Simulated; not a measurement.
**ZnCdSe2: substituted relatives**

The structure type of ZnCdSe2 is kept and its elements are changed: Se → S. Wanted are volume, gap and formation energy of each.

Program: an electronic-structure code. Level of theory: DFT r2SCAN, scalar-relativistic, plane waves, PAW. These are calculated values, not measurements.

2 further runs of the same task are left out: 1 that didn't finish, 1 set aside as unsound or not needed.

## 1. Starting point

The structure is trigonal, space group P3m1 (No. 156). Conventional cell: a = 4.225 Å, b = 4.225 Å, c = 6.925 Å, α = 90.00°, β = 90.00°, γ = 120.00°. Zn (site symmetry 3m) has 4 Se at 2.48 to 2.55 Å as nearest neighbours. Cd (site symmetry 3m) has 4 Se at 2.64 to 2.69 Å as nearest neighbours. Se (site symmetry 3m) is surrounded by 3 Zn at 2.55 Å and 1 Cd at 2.69 Å. Se (site symmetry 3m) has 1 Zn at 2.48 Å and 3 Cd at 2.64 Å as nearest neighbours.

Structure file:

```cif
data_structure
_symmetry_space_group_name_H-M 'P 1'
_symmetry_Int_Tables_number 1
_cell_length_a 4.2250
_cell_length_b 4.2250
_cell_length_c 6.9253
_cell_angle_alpha 90.000
_cell_angle_beta 90.000
_cell_angle_gamma 120.000
_cell_volume 107.06
loop_
_atom_site_label
_atom_site_type_symbol
_atom_site_fract_x
_atom_site_fract_y
_atom_site_fract_z
_atom_site_occupancy
Zn1 Zn 0.00000 0.00000 0.00013 1
Cd1 Cd 0.66667 0.33333 0.49714 1
Se1 Se 0.66667 0.33333 0.10854 1
Se2 Se 0.00000 0.00000 0.64220 1
```

Source of the structure: the Materials Project (structure only).

## 2. Quick check of gap, pressure and forces

Input file input.yaml:

```yaml
crystal:
  lattice:
    - [4.2249685155, 0.0, 0.0]
    - [-2.1124842577, 3.6589300646, 0.0]
    - [0.0, 0.0, 6.925334]
  atoms:
    - { symbol: Zn, position: [0.0, 0.0, 0.000126] }
    - { symbol: Cd, position: [0.66666667, 0.33333333, 0.497138] }
    - { symbol: Se, position: [0.66666667, 0.33333333, 0.10854] }
    - { symbol: Se, position: [0.0, 0.0, 0.642196] }
basis:
  ecutwfc: 500
kpoints:
  mp_grid: { grid: [6, 6, 4] }
hamiltonian:
  xc: r2scan
scf:
  occupations: { method: gaussian, width: 0.1 }
output:
  forces: true
  stress: true
  eigenvalues: true
```

Launch:

```console
> dft run input.yaml --threads 1 --pin off --max-ram 2560MiB --backend cpu --events-out ev --progress --plain --runs-dir out
```

Log, cut to the lines that bear on the results:

```text
Warning: RAYON_NUM_THREADS=1 ignored (pool sized by the plan → 1); use --threads N
[...]
Pseudopotentials: kind: paw
Pseudopotential: Zn, paw, valence charge 12, recommended cutoff 500 eV (meta_gga), Zn.paw
Pseudopotential: Cd, paw, valence charge 20, recommended cutoff 500 eV (meta_gga), Cd.paw
Pseudopotential: Se, paw, valence charge 16, recommended cutoff 500 eV (meta_gga), Se.paw
Functional definition: r2SCAN
[...]
Crystal: 4 atoms, lattice volume = 107.058 Å³
Basis set: ecut = 500 eV, 2743 PW (Γ), exchange–correlation on 128×128×216 points (64 copies of the dense FFT grid, shifted against one another)
Bands: 39, of which v1, the nominal top of the filled ones, is band 32 counted from 1 (31 counted from 0)
Symmetry: 6 space group operations
Space group: P3m1 (ITA 156), of the structure as read, at distance tolerance 4.7e-5 Å
k-points: 24 of 144 (time reversal used)
[...]
SCF iter   1: F=—  HF=-22553.181018 eV  |F-HF|=—  |Δ(HF+E_count)|=         —  Δρ=1.02e-2  dr2=5.49e-2  dr2_τ=1.96e-2  ethr=1.77e-3  ⟨swp⟩=6.3  Hψ=3533  notcnv=0
[...]
SCF iter   8: F=-22553.182775 eV  HF=-22553.182775 eV  |F-HF|=6.18e-11  |Δ(HF+E_count)|=   2.73e-7  Δρ=6.49e-6  dr2=5.07e-8  dr2_τ=8.04e-10  ethr=1.56e-10  ⟨swp⟩=7.8  Hψ=3808  notcnv=0
[...]
SCF converged after 8 iterations
Free energy (F): -22553.182775 eV
[...]
E sigma→0 (E₀):  -22553.182775 eV
Fermi energy:    6.823953 eV
[...]
--- Forces (eV/Å), atoms counted from 1 ---
  atom   1  Zn     0.00000000    -0.00000000    -0.00126607
  atom   2  Cd     0.00000000     0.00000000    -0.07028399
  atom   3  Se    -0.00000000     0.00000000     0.03276851
  atom   4  Se     0.00000000    -0.00000000     0.03881772
[...]
--- Stress (GPa, compression-positive) ---
       -2.083144       0.000000      -0.000000
        0.000000      -2.083144      -0.000000
       -0.000000      -0.000000      -1.873923
  P = ⅓ Tr σ = -2.0134 GPa (-20.134 kbar)
--- Band table (eV; the first three rows and the last of 24) ---
[...]
```

Wall time 16 s (1 thread of Intel Xeon Platinum 8375C at 2.90GHz (Ice Lake), shared host); peak memory 0.68 GiB.

The probe gives pressure -2.0 GPa, largest force 0.07 eV/Å, gap on this mesh 1.17 eV. The gap decides the next run's mesh: 9×9×4 points and a smearing of 0.02 eV.

## 3. Full relaxation

Edit input.yaml of step 2 so:

```diff
@@ -13,3 +13,3 @@
 kpoints:
-  mp_grid: { grid: [6, 6, 4] }
+  mp_grid: { grid: [9, 9, 4] }
 hamiltonian:
@@ -17,3 +17,3 @@
 scf:
-  occupations: { method: gaussian, width: 0.1 }
+  occupations: { method: gaussian, width: 0.02 }
 output:
@@ -22 +22,10 @@
   eigenvalues: true
+  write_density: true
+  write_potential: true
+  elf: true
+  volumetric_format: npy
+relax:
+  adjacent_minimum: "off"
+  f_tol: 0.005
+  max_steps: 80
+  cell: { stress_tol: 0.05 }
```

Launch:

```console
> dft run input.yaml --threads 1 --pin off --max-ram 2560MiB --backend cpu --events-out ev --progress --plain --runs-dir out
```

Log, cut to the lines that bear on the results:

```text
Warning: RAYON_NUM_THREADS=1 ignored (pool sized by the plan → 1); use --threads N
[...]
Pseudopotentials: kind: paw
Pseudopotential: Zn, paw, valence charge 12, recommended cutoff 500 eV (meta_gga), Zn.paw
Pseudopotential: Cd, paw, valence charge 20, recommended cutoff 500 eV (meta_gga), Cd.paw
Pseudopotential: Se, paw, valence charge 16, recommended cutoff 500 eV (meta_gga), Se.paw
Functional definition: r2SCAN
[...]
Crystal: 4 atoms, lattice volume = 107.058 Å³
Basis set: ecut = 500 eV, 2743 PW (Γ), exchange–correlation on 128×128×216 points (64 copies of the dense FFT grid, shifted against one another)
Bands: 39, of which v1, the nominal top of the filled ones, is band 32 counted from 1 (31 counted from 0)
Symmetry: 6 space group operations
Space group: P3m1 (ITA 156), of the structure as read, at distance tolerance 4.7e-5 Å
k-points: 43 of 324 (time reversal used)
[...]
       -0.018375       0.000000      -0.000000
        0.000000      -0.018375       0.000000
       -0.000000       0.000000      -0.018399
  P = ⅓ Tr σ = -0.0184 GPa (-0.184 kbar)
--- Band table (eV; the first three rows and the last of 43) ---
[...]
--- Relaxed structure (4 steps of the walk, 4 accepted, 1 SCFs on fresh bases) ---
  F+E_penalty+E_count = -22553.21549148 eV   max|allowed force component| = 2.578e-3 eV/Å   (the final SCF, on the basis selected at the relaxed cell)
  cell:  # Å, volume = 102.8566 Å³
    - [4.153662401278754, -2.8380472551476785e-11, -1.7863419094535733e-18]
    - [-2.076831200614799, 3.597177158265864, 3.572683818822596e-18]
    - [-2.9280725561985216e-18, 5.071570435503912e-18, 6.883972628863988]
  atoms:
    - { symbol: Zn, position: [-9.25185860747427e-18, -1.853019277416293e-17, 0.0005624578533216074] }
    - { symbol: Cd, position: [0.6666666666666665, 0.33333333333333337, 0.493599216182746] }
    - { symbol: Se, position: [0.6666666666666665, 0.33333333333333337, 0.1092120677843056] }
    - { symbol: Se, position: [-9.251858607472358e-18, -1.865113776462558e-17, 0.6446262581796268] }
```

Run time: 2.8 min. Hardware: 1 thread of Intel Xeon Platinum 8375C at 2.90GHz (Ice Lake), shared host; peak memory 0.74 GiB.

Relaxation path:

| step | energy from step 1 (eV/cell) | largest force component (eV/Å) | pressure (GPa) | volume (Å³) |
| --- | --- | --- | --- | --- |
| 1 | 0.0000 | 0.0694 | -2.02 | 107.06 |
| 2 | -0.0263 | 0.1872 | 0.43 | 102.21 |
| 3 | -0.0300 | 0.0533 | 0.01 | 102.80 |
| 4 | -0.0302 | 0.0026 | -0.01 | 102.86 |
| 5 | -0.0295 | 0.0026 | -0.02 | 102.86 |

Step 1 is the start. Step 5 repeats the geometry before it on a plane-wave basis chosen anew for that cell, so its energy need not be comparable with the rows above.

|  | before | after | change |
| --- | --- | --- | --- |
| a (Å) | 4.225 | 4.154 | -1.7 % |
| b (Å) | 4.225 | 4.154 | -1.7 % |
| c (Å) | 6.925 | 6.884 | -0.6 % |
| volume (Å³/atom) | 26.76 | 25.71 | -3.9 % |
| shortest distance (Å) | 2.479 | 2.450 | -1.2 % |
| space group (0.01 Å) | P3m1 | P3m1 | same |

The run keeps the 6 symmetry operations of the start, so it could not have lowered the symmetry.

Density in a lattice plane of the grid's cell (edges 4.15 and 6.88 Å, at 0.333 of the third edge), which holds Cd and Se.

Ten even steps from '0' (0.02 e/Å³) to '9' (34.13 e/Å³):
```
00000000000000
00000000000000
00000000000000
00000000000000
00000000000000
00000000000000
00000000000000
00000000000000
00000000233100
00000001366200
00000000244100
00000000011000
00000000000000
00000000000000
00000000000000
00000000000000
00000000154100
00000000398100
00000000132000
00000000000000
```
Columns run along the first of these edges and rows up along the second, over one cell in 14 and 20 even steps from the bottom left corner. Atoms in the plane (fractional): Cd at (0.67, 0.49), Se at (0.67, 0.11).

ELF in the same plane.

Values, 12 rows by 8 columns:
```
0.14 0.13 0.13 0.18 0.45 0.61 0.58 0.35
0.10 0.21 0.18 0.07 0.04 0.05 0.04 0.04
0.41 0.58 0.55 0.30 0.08 0.05 0.05 0.12
0.59 0.70 0.69 0.44 0.15 0.18 0.16 0.19
0.42 0.69 0.66 0.25 0.26 0.49 0.44 0.18
0.18 0.44 0.37 0.15 0.44 0.85 0.71 0.32
0.12 0.11 0.11 0.14 0.33 0.54 0.49 0.25
0.09 0.02 0.03 0.13 0.18 0.18 0.18 0.18
0.30 0.04 0.08 0.45 0.73 0.81 0.79 0.67
0.55 0.11 0.20 0.67 0.76 0.48 0.60 0.76
0.58 0.16 0.23 0.72 0.76 0.21 0.41 0.80
0.35 0.15 0.16 0.55 0.78 0.77 0.78 0.76
```
Columns run along the first of these edges and rows up along the second, over one cell in 8 and 12 even steps from the bottom left corner. Atoms in the plane (fractional): Cd at (0.67, 0.49), Se at (0.67, 0.11).

Both are smooth fields of the valence electrons: close to the nuclei they are not physical.

The highest ELF values outside the cores: 0.83 in the shell around Se, 0.9 Å from Se; 0.82 on the Se–Cd line, 0.9 Å from Se; 0.82 on the Se–Zn line, 0.9 Å from Se.

## 4. Changed: occupations.method methfessel_paxton, occupations.width 0.025

Input file input.yaml:

```yaml
crystal:
  lattice:
    - [4.1536624013, 0.0, 0.0]
    - [-2.0768312006, 3.5971771583, 0.0]
    - [0.0, 0.0, 6.8839726289]
  atoms:
    - { symbol: Zn, position: [0.0, 0.0, 0.0005624579] }
    - { symbol: Cd, position: [0.6666666667, 0.3333333333, 0.4935992162] }
    - { symbol: Se, position: [0.6666666667, 0.3333333333, 0.1092120678] }
    - { symbol: Se, position: [0.0, 0.0, 0.6446262582] }
basis:
  ecutwfc: 500
kpoints:
  mp_grid: { grid: [9, 9, 4] }
hamiltonian:
  xc: r2scan
scf:
  occupations: { method: methfessel_paxton, width: 0.025 }
output:
  forces: true
  eigenvalues: true
  stress: true
```

Launch:

```console
> dft run input.yaml --threads 1 --pin off --max-ram 2560MiB --backend cpu --events-out ev --progress --plain --runs-dir out
```

Log, cut to the lines that bear on the results:

```text
Warning: RAYON_NUM_THREADS=1 ignored (pool sized by the plan → 1); use --threads N
[...]
Pseudopotentials: kind: paw
Pseudopotential: Zn, paw, valence charge 12, recommended cutoff 500 eV (meta_gga), Zn.paw
Pseudopotential: Cd, paw, valence charge 20, recommended cutoff 500 eV (meta_gga), Cd.paw
Pseudopotential: Se, paw, valence charge 16, recommended cutoff 500 eV (meta_gga), Se.paw
Functional definition: r2SCAN
[...]
Crystal: 4 atoms, lattice volume = 102.857 Å³
Basis set: ecut = 500 eV, 2599 PW (Γ), exchange–correlation on 128×128×216 points (64 copies of the dense FFT grid, shifted against one another)
Bands: 39, of which v1, the nominal top of the filled ones, is band 32 counted from 1 (31 counted from 0)
Symmetry: 6 space group operations
Space group: P3m1 (ITA 156), of the structure as read, at distance tolerance 4.7e-5 Å
k-points: 43 of 324 (time reversal used)
[...]
Free energy (F): -22553.215491 eV
[...]
E sigma→0 (E₀):  -22553.215491 eV
Fermi energy:    7.437996 eV
Step filling:    the computed levels leave a gap of 1.2359 eV = 49.4 smearing widths at the electron count; against every level under it full and every level over it empty, smearing changes F+E_penalty+E_count by +2.67e-267 meV and its σ→0 estimate by -8.14e-265 meV
[...]
--- Forces (eV/Å), atoms counted from 1 ---
  atom   1  Zn    -0.00000000     0.00000000    -0.00144052
  atom   2  Cd     0.00000000    -0.00000000    -0.00254816
  atom   3  Se     0.00000000    -0.00000000     0.00156841
  atom   4  Se    -0.00000000     0.00000000     0.00245702
[...]
--- Stress (GPa, compression-positive) ---
       -0.018574      -0.000000       0.000000
       -0.000000      -0.018574      -0.000000
        0.000000      -0.000000      -0.018468
  P = ⅓ Tr σ = -0.0185 GPa (-0.185 kbar)
--- Band table (eV; the first three rows and the last of 43) ---
[...]
```

Run time: 28 s. Hardware: 1 thread of Intel Xeon Platinum 8375C at 2.90GHz (Ice Lake), shared host; peak memory 0.7 GiB.

```csv
run,ending,energy change,pressure (GPa),gap (eV),force (eV/Å),cycles,time
step 3,converged,0,0.0,1.24,0.00,-,2.8 min
variant,converged,0.0 meV/atom (σ→0),0.0,1.24,0.00,8,28 s
```

The changed input (smearing) leaves the energy the same to the digits printed.

## 5. Band edges over the zone

Input file input.yaml:

```yaml
crystal:
  lattice:
    - [4.1536624013, 0.0, 0.0]
    - [-2.0768312006, 3.5971771583, 0.0]
    - [0.0, 0.0, 6.8839726289]
  atoms:
    - { symbol: Zn, position: [0.0, 0.0, 0.0005624579] }
    - { symbol: Cd, position: [0.6666666667, 0.3333333333, 0.4935992162] }
    - { symbol: Se, position: [0.6666666667, 0.3333333333, 0.1092120678] }
    - { symbol: Se, position: [0.0, 0.0, 0.6446262582] }
basis:
  ecutwfc: 500
kpoints:
  mp_grid: { grid: [9, 9, 4] }
  band_path: { path: [VBM, CBM], npoints: 2 }
hamiltonian:
  xc: r2scan
scf:
  occupations: { method: gaussian, width: 0.02 }
output:
  forces: true
  stress: true
  eigenvalues: true
checkpoint:
  read: start.run
  write: ck
  compress: false
  write_wavefunctions: false
  write_every: 100000
```

Launch:

```console
> dft run input.yaml --threads 1 --pin off --max-ram 2560MiB --backend cpu --events-out ev --progress --plain --runs-dir out
```

Log, cut to the lines that bear on the results:

```text
[...]
SCF converged after 2 iterations
Free energy (F): -22553.215491 eV
[...]
E sigma→0 (E₀):  -22553.215491 eV
Fermi energy:    7.437856 eV
[...]
--- Forces (eV/Å), atoms counted from 1 ---
  atom   1  Zn    -0.00000000     0.00000000    -0.00141788
  atom   2  Cd     0.00000000    -0.00000000    -0.00257772
  atom   3  Se     0.00000000    -0.00000000     0.00154905
  atom   4  Se    -0.00000000     0.00000000     0.00244833
[...]
--- Stress (GPa, compression-positive) ---
       -0.018377      -0.000000       0.000000
       -0.000000      -0.018377      -0.000000
        0.000000      -0.000000      -0.018401
  P = ⅓ Tr σ = -0.0184 GPa (-0.184 kbar)
--- Band table (eV; the first three rows and the last of 43) ---
[...]
```

Wall time 45 s (1 thread of Intel Xeon Platinum 8375C at 2.90GHz (Ice Lake), shared host); peak memory 0.71 GiB.

start.run is the saved state of the run that this one goes on from.

The edges found: valence top at (0.000, 0.000, 0.000), conduction bottom at (0.000, 0.000, 0.000), gap 1.236 eV.

## 6. Se → S: the starting cell

ZnCdS2 starts from the relaxed positions of ZnCdSe2, with all lengths scaled by 0.960, a guess from tabulated radii.

## 7. Quick check of gap, pressure and forces (ZnCdS2)

Input file input.yaml:

```yaml
crystal:
  lattice:
    - [3.9883299768, 0.0, 0.0]
    - [-1.9941649884, 3.4539950786, 0.0]
    - [0.0, 0.0, 6.6099629056]
  atoms:
    - { symbol: Zn, position: [0.0, 0.0, 0.0005624579] }
    - { symbol: Cd, position: [0.6666666667, 0.3333333333, 0.4935992162] }
    - { symbol: S, position: [0.6666666667, 0.3333333333, 0.1092120678] }
    - { symbol: S, position: [0.0, 0.0, 0.6446262582] }
basis:
  ecutwfc: 500
kpoints:
  mp_grid: { grid: [6, 6, 4] }
hamiltonian:
  xc: r2scan
scf:
  occupations: { method: gaussian, width: 0.1 }
output:
  forces: true
  stress: true
  eigenvalues: true
```

Launch:

```console
> dft run input.yaml --threads 1 --pin off --max-ram 2560MiB --backend cpu --events-out ev --progress --plain --runs-dir out
```

Log, cut to the lines that bear on the results:

```text
Warning: RAYON_NUM_THREADS=1 ignored (pool sized by the plan → 1); use --threads N
[...]
Pseudopotentials: kind: paw
Pseudopotential: Zn, paw, valence charge 12, recommended cutoff 500 eV (meta_gga), Zn.paw
Pseudopotential: Cd, paw, valence charge 20, recommended cutoff 500 eV (meta_gga), Cd.paw
Pseudopotential: S, paw, valence charge 6, recommended cutoff 500 eV (meta_gga), S.paw
Functional definition: r2SCAN
[...]
Crystal: 4 atoms, lattice volume = 91.057 Å³
Basis set: ecut = 500 eV, 2311 PW (Γ), exchange–correlation on 120×120×200 points (64 copies of the dense FFT grid, shifted against one another)
Bands: 27, of which v1, the nominal top of the filled ones, is band 22 counted from 1 (21 counted from 0)
Symmetry: 6 space group operations
Space group: P3m1 (ITA 156), of the structure as read, at distance tolerance 4.5e-5 Å
k-points: 24 of 144 (time reversal used)
[...]
SCF iter   1: F=—  HF=-13408.906731 eV  |F-HF|=—  |Δ(HF+E_count)|=         —  Δρ=1.13e-2  dr2=5.75e-2  dr2_τ=2.18e-2  ethr=1.77e-3  ⟨swp⟩=5.3  Hψ=2681  notcnv=0
[...]
SCF iter   8: F=-13408.914404 eV  HF=-13408.914404 eV  |F-HF|=4.78e-9  |Δ(HF+E_count)|=   7.25e-8  Δρ=3.35e-6  dr2=1.35e-8  dr2_τ=5.62e-10  ethr=2.27e-10  ⟨swp⟩=5.4  Hψ=2693  notcnv=0
[...]
SCF converged after 8 iterations
Free energy (F): -13408.914404 eV
[...]
E sigma→0 (E₀):  -13408.914404 eV
Fermi energy:    6.863572 eV
[...]
--- Forces (eV/Å), atoms counted from 1 ---
  atom   1  Zn     0.00000000     0.00000000    -0.07110148
  atom   2  Cd     0.00000000     0.00000000     0.02877441
  atom   3  S      0.00000000     0.00000000    -0.07888858
  atom   4  S      0.00000000     0.00000000     0.12123527
[...]
--- Stress (GPa, compression-positive) ---
       -1.000657       0.000000       0.000000
        0.000000      -1.000657       0.000000
        0.000000       0.000000      -1.228991
  P = ⅓ Tr σ = -1.0768 GPa (-10.768 kbar)
--- Band table (eV; the first three rows and the last of 24) ---
[... band rows left out ...]
[...]
```

Run time: 11 s. Hardware: 1 thread of Intel Xeon Platinum 8375C at 2.90GHz (Ice Lake), shared host; peak memory 0.6 GiB.

The probe gives pressure -1.1 GPa, largest force 0.12 eV/Å, gap on this mesh 1.83 eV. The gap decides the next run's mesh: 9×9×4 points and a smearing of 0.02 eV.

(Continued in part 2 of 2.)
